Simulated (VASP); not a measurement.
# HfRh3 (Pm-3m) in VASP: electric field gradients with r2SCAN

Aim: the electric field gradients of HfRh3 with r2SCAN.

All numbers are computed with VASP 6.6.1; they aren't measurements. Logs are shortened: lines on timing, memory, paths and dates and some standing lists are left out, and cuts for length are marked.

**1. The structure**

The structure is cubic, space group Pm-3m (No. 221). The conventional cell has a = 3.914 Å, b = 3.914 Å, c = 3.914 Å, α = 90.00°, β = 90.00°, γ = 90.00°. Hf (site symmetry m-3m) is surrounded by 12 Rh at 2.77 Å. Around Rh (site symmetry 4/mmm) lie 4 Hf at 2.77 Å and 8 Rh at 2.77 Å.

The cell comes from a database or a generator and needn't be the stable form of this composition.

**2. Electric field gradients, r2SCAN**

The input, POSCAR:

```
HfRh3
1.0
    3.9142167000      0.0000000000      0.0000000000
    0.0000000000      3.9142167000      0.0000000000
    0.0000000000      0.0000000000      3.9142167000
Hf Rh
1 3
Direct
    0.0000000000      0.0000000000      0.0000000000
    0.5000000000      0.0000000000      0.5000000000
    0.0000000000      0.5000000000      0.5000000000
    0.5000000000      0.5000000000      0.0000000000
```

The input, INCAR.step1:

```
SYSTEM = HfRh3
  PREC = Accurate
  ENCUT = 520
  ISMEAR = -1
  SIGMA = 0.05
  LREAL = .FALSE.
  LASPH = .TRUE.
  NELM = 100
  NBANDS = 36
  GGA = PE
  ALGO = Normal
  EDIFF = 1E-4
  LWAVE = .TRUE.
  LCHARG = .FALSE.
```

The input, INCAR.step2:

```
SYSTEM = HfRh3
  PREC = Accurate
  ENCUT = 520
  EDIFF = 1E-8
  ISMEAR = -1
  SIGMA = 0.05
  LREAL = .FALSE.
  LASPH = .TRUE.
  NELM = 100
  ALGO = Normal
  ISIF = 2
  LWAVE = .FALSE.
  LCHARG = .FALSE.
  METAGGA = R2SCAN
  LMIXTAU = .TRUE.
  LEFG = .TRUE.
  NBANDS = 36
  ISTART = 1
```

The input, KPOINTS:

```
Automatic mesh
0
G
  9 9 9
  0 0 0
```

Potentials or basis: VASP PAW PBE potentials, release 64 (Hf_pv, Rh_pv).

On the command line:

```sh
$ cat potpaw_PBE.64/Hf_pv/POTCAR potpaw_PBE.64/Rh_pv/POTCAR > POTCAR
$ cp INCAR.step1 INCAR
$ mpirun -np 1 vasp_std > vasp.out
$ cp INCAR.step2 INCAR
$ mpirun -np 1 vasp_std > vasp.out
```

OUTCAR:

```text
SYSTEM = HfRh3
   PREC = Accurate
   ENCUT = 520
   EDIFF = 1E-8
   ISMEAR = -1
   LREAL = .FALSE.
   LASPH = .TRUE.
   NELM = 100
   ISIF = 2
   METAGGA = R2SCAN
   ISTART = 1

 ion  position               nearest neighbor table
   1  0.000  0.000  0.000-   2 2.77   3 2.77   4 2.77   2 2.77   3 2.77   3 2.77   4 2.77   3 2.77
                             2 2.77   4 2.77   2 2.77   4 2.77
   2  0.500  0.000  0.500-   1 2.77   3 2.77   4 2.77   1 2.77   4 2.77   3 2.77   4 2.77   4 2.77
                             1 2.77   3 2.77   1 2.77   3 2.77
   3  0.000  0.500  0.500-   1 2.77   2 2.77   4 2.77   1 2.77   4 2.77   1 2.77   2 2.77   1 2.77
                             2 2.77   4 2.77   4 2.77   2 2.77
   4  0.500  0.500  0.000-   1 2.77   2 2.77   3 2.77   2 2.77   3 2.77   1 2.77   2 2.77   2 2.77
                             1 2.77   3 2.77   3 2.77   1 2.77

  LATTYP: Found a simple cubic cell.
 ALAT       =     3.9142167000

  Lattice vectors:

 A1 = (   3.9142167000,   0.0000000000,   0.0000000000)
 A2 = (   0.0000000000,   3.9142167000,   0.0000000000)
 A3 = (   0.0000000000,   0.0000000000,   3.9142167000)

Analysis of symmetry for initial positions (statically):
=====================================================================
 Subroutine PRICEL returns:
 Original cell was already a primitive cell.

 Routine SETGRP: Setting up the symmetry group for a
 simple cubic supercell.

 Subroutine GETGRP returns: Found 48 space group operations
 (whereof 48 operations were pure point group operations)
 out of a pool of 48 trial point group operations.

The static configuration has the point symmetry O_h .

Analysis of symmetry for dynamics (positions and initial velocities):
=====================================================================
 Subroutine PRICEL returns:
 Original cell was already a primitive cell.

 Routine SETGRP: Setting up the symmetry group for a
 simple cubic supercell.

 Subroutine GETGRP returns: Found 48 space group operations
 (whereof 48 operations were pure point group operations)
 out of a pool of 48 trial point group operations.

The dynamic configuration has the point symmetry O_h .

 Subroutine INISYM returns: Found 48 space group operations
 (whereof 48 operations are pure point group operations),
 and found     1 'primitive' translations

----------------------------------------------------------------------------------------

                                     Primitive cell

  volume of cell :      59.9701

  direct lattice vectors                    reciprocal lattice vectors
     3.914216700  0.000000000  0.000000000     0.255478957  0.000000000  0.000000000
     0.000000000  3.914216700  0.000000000     0.000000000  0.255478957  0.000000000
     0.000000000  0.000000000  3.914216700     0.000000000  0.000000000  0.255478957

  length of vectors
     3.914216700  3.914216700  3.914216700     0.255478957  0.255478957  0.255478957

  position of ions in fractional coordinates (direct lattice)
     0.000000000  0.000000000  0.000000000
     0.500000000  0.000000000  0.500000000
     0.000000000  0.500000000  0.500000000
     0.500000000  0.500000000  0.000000000

  ion indices of the primitive-cell ions
   primitive index   ion index
                 1           1
                 2           2
                 3           3
                 4           4

----------------------------------------------------------------------------------------

 KPOINTS: Automatic mesh

Automatic generation of k-mesh.
 Grid dimensions read from file:
 generate k-points for:    9    9    9

 Generating k-lattice:

  Cartesian coordinates                     Fractional coordinates (reciprocal lattice)
     0.028386551  0.000000000  0.000000000     0.111111111  0.000000000  0.000000000
     0.000000000  0.028386551  0.000000000     0.000000000  0.111111111  0.000000000
     0.000000000  0.000000000  0.028386551     0.000000000  0.000000000  0.111111111

  Length of vectors
     0.028386551  0.028386551  0.028386551

  Shift w.r.t. Gamma in fractional coordinates (k-lattice)
     0.000000000  0.000000000  0.000000000

 Subroutine IBZKPT returns following result:
 ===========================================

 Found     35 irreducible k-points:

 Following reciprocal coordinates:
            Coordinates               Weight
  0.000000  0.000000  0.000000      1.000000
  0.111111  0.000000  0.000000      6.000000
  0.222222  0.000000  0.000000      6.000000
  0.333333  0.000000  0.000000      6.000000
  0.444444  0.000000  0.000000      6.000000
  0.111111  0.111111  0.000000     12.000000
[... 16 lines left out ...]
  0.333333  0.333333  0.111111     24.000000
  0.444444  0.333333  0.111111     48.000000
 [... further k-points ...]
   k-points           NKPTS =     35   k-points in BZ     NKDIM =     35   number of bands    NBANDS=     36
   number of dos      NEDOS =    301   number of ions     NIONS =      4
   total plane-waves  NPLWV =  27000
   dimension x,y,z NGX =    30 NGY =   30 NGZ =   30
   dimension x,y,z NGXF=    60 NGYF=   60 NGZF=   60
   ions per type =               1   3
   NGX,Y,Z   is equivalent  to a cutoff of  12.74, 12.74, 12.74 a.u.
   NGXF,Y,Z  is equivalent  to a cutoff of  25.48, 25.48, 25.48 a.u.
 SYSTEM =  HfRh3
   PREC   = accura    normal or accurate (medium, high low for compatibility)
   ISTART =      1    job   : 0-new  1-cont  2-samecut
   ICHARG =      0    charge: 1-file 2-atom 10-const
   ISPIN  =      1    spin polarized calculation?
   LNONCOLLINEAR =      F non collinear calculations
   LSORBIT =      F    spin-orbit coupling
   LASPH  =      T    aspherical Exc in radial PAW
   ENCUT  =  520.0 eV  38.22 Ry    6.18 a.u.   7.28  7.28  7.28*2*pi/ulx,y,z
   NELM   =    100;   NELMIN=  2; NELMDL=  0     # of ELM steps
   EDIFF  = 0.1E-07   stopping-criterion for ELM
   LREAL  =      F    real-space projection
   EDIFFG = 0.1E-06   stopping-criterion for IOM
   NSW    =      0    number of steps for IOM
   IBRION =     -1    ionic relax: 0-MD 1-quasi-New 2-CG
   NFREE  =      0    steps in history (QN), initial steepest desc. (CG)
   ISIF   =      2    stress and relaxation
   ISYM   =      2    0-nonsym 1-usesym 2-fastsym
   POTIM  = 0.5000    time-step for ionic-motion
   TEBEG  =    0.0;   TEEND  =   0.0 temperature during run
   PSTRESS=    0.0 pullay stress
   NELECT =      55.0000    total number of electrons
   NUPDOWN=      -1.0000    fix difference up-down
   EMIN   =  10.00;   EMAX   =-10.00  energy-range for DOS
   EFERMI =   0.00;   METHOD = LEGACY
   ISMEAR =    -1;   SIGMA  =   0.05  broadening in eV -4-tet -1-fermi 0-gaus
   EFERMI_NEDOS =   21; number of points for ismear=-14 and -15
   IALGO  =     38    algorithm
   IMIX   =      4    mixing-type and parameters
     AMIX     =   0.40;   BMIX     =  1.00
     AMIX_MAG =   1.60;   BMIX_MAG =  1.00
  volume/ion in A,a.u.               =      14.99       101.17
  Fermi-wavevector in a.u.,A,eV,Ry     =   1.590563  3.005728 34.421250  2.529890
  Thomas-Fermi vector in A             =   2.689239
   LORBIT       =      0    0 simple, 1 ext, 2 COOP (PROOUT), +10 PAW based schemes
   METAGGA = R2SCAN    functional components
   LHFCALC =     F    Hartree Fock is set to
   AEXX    =    0.0000 exact exchange contribution
   IVDW    =     0    specifies the selected vdW correction
   LEPSILON=     F    determine dielectric tensor
   LRPA    =     F    only Hartree local field effects (RPA)
 non-spin polarized calculation
  energy-cutoff  :      520.00
  volume of cell :       59.97
 maximum number of plane-waves:      1631
 NGX is ok and might be reduce to    30
   NGX = 15   NGY = 15   NGZ = 15

 number of electron      54.9999996 magnetization

 Free energy of the ion-electron system (eV)
  ---------------------------------------------------
  ext. energy  EPLUGINS =         0.00000000
  ---------------------------------------------------
  free energy    TOTEN  =      -120.79729190 eV

  energy without entropy =     -120.77013439  energy(sigma->0) =     -120.78371314

 E-fermi :   9.5743     XC(G=0): -14.5487

 val. band max:        9.5649526468   @ k =   0.3333   0.3333   0.0000
 cond. band min:       9.6048445237   @ k =   0.4444   0.3333   0.1111
 fundamental gap:      0.0398918769
 Fermi energy:         9.5743214875

 k-point     1 :       0.0000    0.0000    0.0000
  band No.  band energies     occupation
      1     -38.1947      2.00000
      2     -38.1947      2.00000
      3     -38.1947      2.00000
      4     -37.9668      2.00000
      5     -37.9668      2.00000
      6     -37.9668      2.00000
[... 28 lines left out ...]
     35      15.7947      0.00000
     36      15.7947      0.00000

 k-point     2 :       0.1111    0.0000    0.0000
  band No.  band energies     occupation
      1     -38.1875      2.00000
      2     -38.1875      2.00000
      3     -38.1833      2.00000
      4     -37.9689      2.00000
      5     -37.9689      2.00000
      6     -37.9675      2.00000
[... 28 lines left out ...]
     35      16.1071      0.00000
     36      16.1071      0.00000

 k-point     3 :       0.2222    0.0000    0.0000
  band No.  band energies     occupation
      1     -38.1677      2.00000
      2     -38.1677      2.00000
      3     -38.1507      2.00000
      4     -37.9759      2.00000
      5     -37.9759      2.00000
      6     -37.9694      2.00000
[... 28 lines left out ...]
     35      17.0825      0.00000
     36      17.0825      0.00000
[... 742 lines left out ...]
 k-point    23 :       0.3333    0.3333    0.1111
  band No.  band energies     occupation
      1     -38.1787      2.00000
      2     -38.1200      2.00000
      3     -38.0678      2.00000
      4     -38.0370      2.00000
      5     -37.9839      2.00000
      6     -37.9616      2.00000
[... 28 lines left out ...]
     35      16.4965      0.00000
     36      17.9023      0.00000

 k-point    24 :       0.4444    0.3333    0.1111
  band No.  band energies     occupation
      1     -38.1655      2.00000
      2     -38.1417      2.00000
      3     -38.0668      2.00000
      4     -38.0417      2.00000
      5     -37.9907      2.00000
      6     -37.9474      2.00000
[... 28 lines left out ...]
     35      16.6235      0.00000
     36      17.3704      0.00000

 [... further k-points ...]
[... 5 lines left out ...]
  --------------------------------------------------------------------------------------
  -------------------------------------------------------------------------------------
  Total       -0.0641023     -0.0641023     -0.0641023      0.0000000      0.0000000     -0.0000000
  in kB       -1.7125748     -1.7125748     -1.7125748      0.0000000      0.0000000     -0.0000000
  external PRESSURE =      -1.7125748 kB  Pullay stress =       0.0000000 kB

 VOLUME and BASIS-vectors are now :
 -----------------------------------------------------------------------------
  energy-cutoff  :      520.00
  volume of cell :       59.97
      direct lattice vectors                 reciprocal lattice vectors
     3.914216700  0.000000000  0.000000000     0.255478957  0.000000000  0.000000000
     0.000000000  3.914216700  0.000000000     0.000000000  0.255478957  0.000000000
     0.000000000  0.000000000  3.914216700     0.000000000  0.000000000  0.255478957

 POSITION                                       TOTAL-FORCE (eV/Angst)
 -----------------------------------------------------------------------------------
      0.00000      0.00000      0.00000         0.000000      0.000000      0.000000
      1.95711      0.00000      1.95711         0.000000      0.000000      0.000000
      0.00000      1.95711      1.95711         0.000000      0.000000      0.000000
      1.95711      1.95711      0.00000         0.000000      0.000000      0.000000
 -----------------------------------------------------------------------------------
    total drift:                                0.000000      0.000000     -0.000000

  FREE ENERGIE OF THE ION-ELECTRON SYSTEM (eV)
  ---------------------------------------------------
  free  energy   TOTEN  =      -120.7972919007 eV

  energy  without entropy=     -120.7701343890  energy(sigma->0) =     -120.78371314

 Electric field gradients (V/A^2)
---------------------------------------------------------------------
 ion       V_xx      V_yy      V_zz      V_xy      V_xz      V_yz
---------------------------------------------------------------------
   1      -0.000    -0.000     0.000    -0.000     0.000    -0.000
   2      23.314   -46.628    23.314    -0.000    -0.000     0.000
   3     -46.628    23.314    23.314    -0.000    -0.000     0.000
   4      23.314    23.314   -46.628    -0.000    -0.000     0.000
---------------------------------------------------------------------

 Electric field gradients after diagonalization (V/A^2)
 (convention: |V_zz| > |V_xx| > |V_yy|)
----------------------------------------------------------------------
 ion       V_xx      V_yy      V_zz     asymmetry (V_yy - V_xx)/ V_zz
----------------------------------------------------------------------
   1      -0.000    -0.000     0.000       0.263
   2      23.314    23.314   -46.628       0.000
   3      23.314    23.314   -46.628       0.000
   4      23.314    23.314   -46.628       0.000
----------------------------------------------------------------------

           NMR quadrupolar parameters

 Cq : quadrupolar parameter    Cq=e*Q*V_zz/h
 eta: asymmetry parameters     (V_yy - V_xx)/ V_zz
 Q  : nuclear electric quadrupole moment in mb (millibarn)
----------------------------------------------------------------------
 ion       Cq(MHz)       eta       Q (mb)
----------------------------------------------------------------------
   1       0.000       0.263       1.000
   2      -0.113       0.000       1.000
   3      -0.113       0.000       1.000
   4      -0.113       0.000       1.000
----------------------------------------------------------------------
```

Run time: 4.7 min. Hardware: 1 thread of AMD EPYC 7R13 (Zen 3), shared host; peak memory 0.18 GiB.

Results:

```
Free energy            : -120.7973 eV
Pressure               : -0.2 GPa
Band gap on the k mesh : none (metal or under the smearing width)
```

Electric field gradients, principal values (V/Å²):
```csv
atom,Vxx,Vyy,Vzz
1 Hf,0.000,0.000,0.000
2 Rh,23.314,23.314,-46.628
3 Rh,23.314,23.314,-46.628
4 Rh,23.314,23.314,-46.628
```

Caveat: the PAW data sets were made with another functional, which shifts forces and pressure a little. The run has no spin-orbit coupling, so splittings on Hf are missing.
